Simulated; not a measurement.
Crystal: MgBr2.

```
Br Mg
1.0
     3.81000    0.00000    0.00000
    -1.90500    3.29956    0.00000
     0.00000    0.00000    6.26000
Br Mg
2 1
Cartesian
  1.9050 1.0999 4.6950
  0.0000 2.1997 1.5650
  0.0000 0.0000 0.0000
```

Base run:

* Program: an electronic-structure code
* Functional: PBEsol
* Potentials or basis: all-electron LAPW, scalar-relativistic
* Cutoff: 192 eV
* Density cutoff: 769 eV
* Basis error allowed: 0.001 eV/atom
* k mesh: 8 × 8 × 5
* Occupations: fermi-dirac, width 0.05 eV
* Spin: no spin polarisation

Its results: band gap on the k mesh 4.12 eV, direct; pressure -0.9 GPa; largest force 0.402 eV/Å.

Problem. The run is repeated on the same cell with these changes: functional from PBEsol to r2SCAN; basis error allowed from 0.001 eV/atom to 0.002 eV/atom. What comes out?

Solution. Band gap on the k mesh 5.12 eV, direct; pressure -0.3 GPa; largest force 0.441 eV/Å.

Caveats: the cell's inner coordinates are idealised or old, which leaves forces on the atoms; an odd mesh through Γ misses points on the zone boundary, where band edges often lie (some runs); this functional lacks dispersion, which binds the layers, so the pressure and a relaxed spacing across them are unreliable (some runs).

Not every run made on this cell is shown here.

Wall times with 3 atoms in the input: PBEsol single point, 6.8 s; r2SCAN band structure, 12 s. They ran on 2 threads of Arm Neoverse V2. Launch command of the longer: `dft run input.yaml --threads 2 --pin off --max-ram 6144MiB --backend cpu --events-out ev --progress --plain --runs-dir out`. This isn't a like-for-like benchmark. The hosts were shared, so the times are rough. The program was a development build.
